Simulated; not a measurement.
**Sr2GdRuO6: what a change of scf.max_iter does**

Level of theory: PBE, collinear spin, scalar-relativistic; plane waves to 420 eV (PAW set soft_2), k-mesh 2×2×2. These are the settings of the reference run.

Cell:

```
Gd O Ru Sr
1.0
     5.58850    0.00000    0.00000
     0.00000    5.58850    0.00000
     0.00000    0.00000    5.58850
Gd O Ru Sr
1 6 1 2
Direct
  0.68200 0.87474 0.54995
  0.84256 0.62202 0.80285
  0.41745 0.35777 0.06732
  0.86884 0.16590 0.81907
  0.86885 0.60575 0.25889
  0.80609 0.13515 0.28969
  0.32142 0.79948 0.62549
  0.73356 0.38195 0.04289
  0.12219 0.40339 0.54071
  0.12206 0.88377 0.02194
```

The reference run of this cell is solved again as a single point with these keys changed:

| key | reference run | changed run |
| --- | --- | --- |
| scf.max_iter | not typed | 3 |

Task: Does this change matter?

Result: It doesn't converge (3 iterations).

Cost: 4 timed runs behind this (inputs of 10 atoms; 1 unconverged or failed) lasted 1.1 to 37 s of wall time each, on 8 threads of AMD EPYC 9R45 (Zen 5). The hosts were shared with other jobs. The program was a development build.
